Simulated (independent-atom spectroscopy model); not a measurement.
**Electron backscattering and penetration of TaTl₃S₄**

Material: TaTl₃S₄, density 6.789 g/cm³ (from a cell in the Crystallography Open Database). Monte Carlo simulation with 6000 electron tracks, free-atom Dirac elastic cross sections and the Joy-Luo stopping power; no straggling, secondaries or channelling.

Beam tilt 60° from the normal.

```tsv
beam (keV)	backscatter coefficient	mean exit energy / beam energy	depth holding 99 % of tracks (nm)	median deposition depth (nm)	radius holding 90 % of exits (nm)
2	0.56	0.74	48	10	28
7	0.58	0.79	260	64	150
15	0.60	0.82	850	220	460
```

Run: 0.53 s of CPU time on 1 thread of Intel(R) Xeon(R) Processor @ 2.60GHz (shared host), peak memory 0.87 GiB.
